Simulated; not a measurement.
Runs of the program on LiPb. Symmetry: R-3m, No. 166, trigonal system. Conventional cell: a = 4.987 Å, b = 4.987 Å, c = 6.188 Å, α = 90.00°, β = 90.00°, γ = 120.00°. Pb (site symmetry -3m) has 8 Li at 3.06 to 3.09 Å as nearest neighbours. Li (site symmetry -3m) has 8 Pb at 3.06 to 3.09 Å as nearest neighbours.

| level | cutoff (eV) | gap on the mesh (eV) | pressure (GPa) | relaxed volume (Å³/atom) |
| --- | --- | --- | --- | --- |
| revPBE | 420 | none | 0.0 | 23.61 |
| RPBE | 420 | none | 0.0 | (b) |
| LDA | 420 | none | 0.0 | 20.73 |
| r2SCAN | 500 | none | 0.0 | (a) |
| PBEsol | 420 | none | 0.0 | 21.70 |
| BLYP | 420 | none | 0.0 | 24.23 |

Alike in all rows: task relaxation of cell and atoms; potentials or basis built-in PAW; no spin polarisation; cell relaxed; k mesh 8 × 8 × 8; smearing fermi-dirac 0.05 eV.

Q: Estimate the missing entries.

A: (a) 22.21; (b) 23.78.

Caveats: the plane-wave basis is chosen anew once the cell has moved, so the energies of steps on either side of that aren't comparable; the PAW data sets come from PBE, with cores solved anew for the run's functional, which leaves a small shift of forces and pressure.

A k mesh can miss the band edges, and the runs leave out spin-orbit coupling on Pb.

A gap of «none» marks a metal or a gap under the smearing width.

Runs at the PBE level aren't shown here.

Wall-clock times with 2 atoms in the input: revPBE cell relaxation, 4.1 s; LDA cell relaxation, 4.1 s; RPBE cell relaxation, 4.2 s; PBEsol cell relaxation, 4.4 s; BLYP cell relaxation, 5 s; r2SCAN cell relaxation, 7.9 s. They ran on 2 threads of Intel Xeon 6975P-C (Granite Rapids). This isn't a like-for-like benchmark. The hosts were shared, so the times are rough. The program was a development build.
